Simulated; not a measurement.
Runs of the program on Al2O3. Symmetry: R-3, No. 148, trigonal system. Conventional cell: a = 4.798 Å, b = 4.798 Å, c = 13.388 Å, α = 90.00°, β = 90.00°, γ = 120.00°. Around Al (site symmetry 3) lie 6 O at 1.83 to 2.00 Å. Al (site symmetry -3) is surrounded by 6 O at 1.92 Å. Around Al (site symmetry -3) lie 6 O at 1.91 Å. O (site symmetry 1) has 4 Al at 1.83 to 2.00 Å as nearest neighbours. Measurements of this composition are mostly on another form, of space group No. 167.

```tsv
level	cutoff (eV)	gap on the mesh (eV)	pressure (GPa)	largest force (eV/Å)
PBEsol	420	5.96	2.8	0.15
r2SCAN	500	6.94	0.8	0.04
revPBE	420	(a)	11.8	0.33
BLYP	420	6.30	11.6	(b)
RPBE	420	(c)	13.0	0.36
```

Alike in all rows: task band structure; potentials or basis built-in PAW; no spin polarisation; cell as given; k mesh 5 × 5 × 5; smearing fermi-dirac 0.05 eV.

Q: Fill in the values left out.

A: (a) 6.17; (b) 0.23; (c) 6.20.

Caveats: the PAW data sets come from PBE, with cores solved anew for the run's functional, which leaves a small shift of forces and pressure.

Timing: 5 timed runs behind this (inputs of 10 atoms) needed 4.3 to 12 s of wall time each (median 4.5 s), on 4 threads of Arm Neoverse V2. Among them: revPBE band structure, 4.3 s; r2SCAN band structure, 12 s. The times give a sense of scale, and aren't a controlled comparison. The hosts were shared, and the program was a development build.
